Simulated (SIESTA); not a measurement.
PtS:

```
Pt S
1.0
     3.49446    0.00000    0.00000
     0.00000    3.49446    0.00000
     0.00000    0.00000    6.11629
Pt S
2 2
Direct
  0.00000 0.50000 0.00000
  0.50000 0.00000 0.50000
  0.00000 0.00000 0.25000
  0.00000 0.00000 0.75000
```

The cell comes from a database or a generator and needn't be the stable form of this composition.

Base run:

- Program: SIESTA 5.4.2
- Functional: PBEsol
- Potentials or basis: PseudoDojo 0.4 standard (PBEsol files)
- Basis: DZP (energy shift 0.003 Ry; two zetas on semicore shells)
- Grid cutoff: 800 Ry
- Energy shift: 0.003 Ry
- k mesh: 8 × 8 × 5
- Occupations: fermi-dirac, width 0.05 eV
- Spin: no spin polarisation

Its results: band gap on the k mesh 0.19 eV, direct; pressure -0.9 GPa.

**Question.** The run is repeated on the same cell with these changes: functional from PBEsol to BLYP; potentials or basis from PseudoDojo 0.4 standard (PBEsol files) to PseudoDojo 0.4 standard (PBE files). What comes out?

**Answer.** Band gap on the k mesh 0.28 eV, direct; pressure 12.6 GPa.

Caveats: short orbitals over semicore shells can move pressures by several GPa; spin-orbit coupling is left out, which moves the levels of the heavy elements; the basis of atomic orbitals isn't converged, which shifts pressures, moduli and gaps; the potentials were made for another functional, which shifts forces and pressure (some runs).

Not every run made on this cell is shown here.

Wall-clock times with 4 atoms in the input: PBEsol band structure, 50 s; BLYP band structure, 54 s. They ran on one thread of Arm Neoverse V2. Launch command of the longer: `siesta PtS.fdf > PtS.out 2>&1`. Each time covers all that its run computed. The hosts were shared with other jobs.
